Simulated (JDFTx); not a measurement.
YSb:

```
Sb Y
1.0
     0.00000    3.09500    3.09500
     3.09500    0.00000    3.09500
     3.09500    3.09500    0.00000
Sb Y
1 1
Cartesian
  0.0000 0.0000 0.0000
  3.0950 3.0950 3.0950
```

Base run:

```yaml
Program: JDFTx 1.7.0 (patched build)
Functional: PBEsol
Potentials_or_basis: PseudoDojo-SR-PBEsol-0.4.1-standard with smoothed tails
Cutoff: 1088 eV
Density_cutoff: 8708 eV
k_mesh: 8 × 8 × 8
Occupations: fermi-dirac, width 0.05 eV
Spin: no spin polarisation
```

Its results: band gap on the k mesh none (metal or under the smearing width); pressure -2.2 GPa.

Q: The run is repeated on the same cell with these changes: functional from PBEsol to LDA; potentials or basis from PseudoDojo-SR-PBEsol-0.4.1-standard with smoothed tails to PseudoDojo-SR-LDA-0.4.1-standard with smoothed tails; cutoff from 1088 eV to 1143 eV; density cutoff from 8708 eV to 9143 eV. What comes out?

A: Band gap on the k mesh none (metal or under the smearing width); pressure -3.9 GPa.

Not every run made on this cell is shown here.

Wall times with 2 atoms in the input: PBEsol single point, 2.5 min on one thread of Arm Neoverse V1; LDA single point, 3.6 min on one thread of Intel Xeon Platinum 8259CL (Skylake/Cascade Lake). Launch command: `jdftx -c 1 -i YSb.in -o YSb.out`. This isn't a like-for-like benchmark. The hosts were shared, so the times are rough.
